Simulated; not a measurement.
## CdI2: generalised stacking fault

Theory: DFT PBEsol, scalar-relativistic, plane waves, PAW. Settings: plane waves to 420 eV, k-mesh 7×7×2 (Γ-centred), Gaussian smearing 0.05 eV. Spin–orbit coupling is left out, which matters for the heavy elements here. No spin polarisation. Energies are free energies at this smearing, counted from the undisturbed cell; pressure is positive in compression.

The undisturbed cell (relaxed at this level):

```
Cd I
1.0
    -4.22143    0.00000    0.00000
    -2.11072   -3.65587    0.00000
     0.00000    0.00000   13.94778
Cd I
2 4
Direct
  0.00000 0.00000 0.25000
  0.00000 0.00000 0.75000
  0.33333 0.33333 0.87214
  0.33333 0.33333 0.37214
  0.66667 0.66667 0.12786
  0.66667 0.66667 0.62786
```

The cell holds layers and no dispersion correction was added, so their binding is poorly described.

The cut lies on the cell's a–b face, a (0 0 1) plane (indices in the standard cell, whose axes needn't be the Cartesian ones shown) of area 15.43 Å², between layers 3.57 Å apart. Vector c is tilted by f times 1·a + 1·b (length 7.312 Å) with the atoms' Cartesian places fixed: one unrelaxed fault a cell.

| f | γ (mJ/m²) | shear traction, the slope of γ along the slip (GPa) | gap on the mesh (eV) |
| --- | --- | --- | --- |
| 0.0000 | 0 | 0.0 | 2.38 |
| 0.0833 | 6 | 0.1 | 2.33 |
| 0.1667 | ? | 0.0 | ? |
| 0.2500 | 8 | -0.1 | 2.25 |
| 0.3333 | 3 | 0.0 | 2.26 |
| 0.4167 | 14 | ? | ? |
| 0.5000 | 53 | 0.9 | 2.20 |
| 0.5833 | 108 | 0.8 | 2.18 |
| 0.6667 | 135 | 0.0 | 2.21 |
| 0.7500 | ? | ? | 2.22 |
| 0.8333 | 52 | -0.9 | 2.29 |
| 0.9167 | 12 | -0.4 | 2.30 |

Task: Give the withheld values.

Result: γ (mJ/m²) at f = 0.1667: 11; gap on the mesh (eV) at f = 0.1667: 2.27; shear traction, the slope of γ along the slip (GPa) at f = 0.4167: 0.4; gap on the mesh (eV) at f = 0.4167: 2.24; γ (mJ/m²) at f = 0.7500: 108; shear traction, the slope of γ along the slip (GPa) at f = 0.7500: -0.8.

Cost: 12 runs of about 3.3 core-minutes in all, on Intel Xeon (Skylake/Cascade Lake) (shared hosts).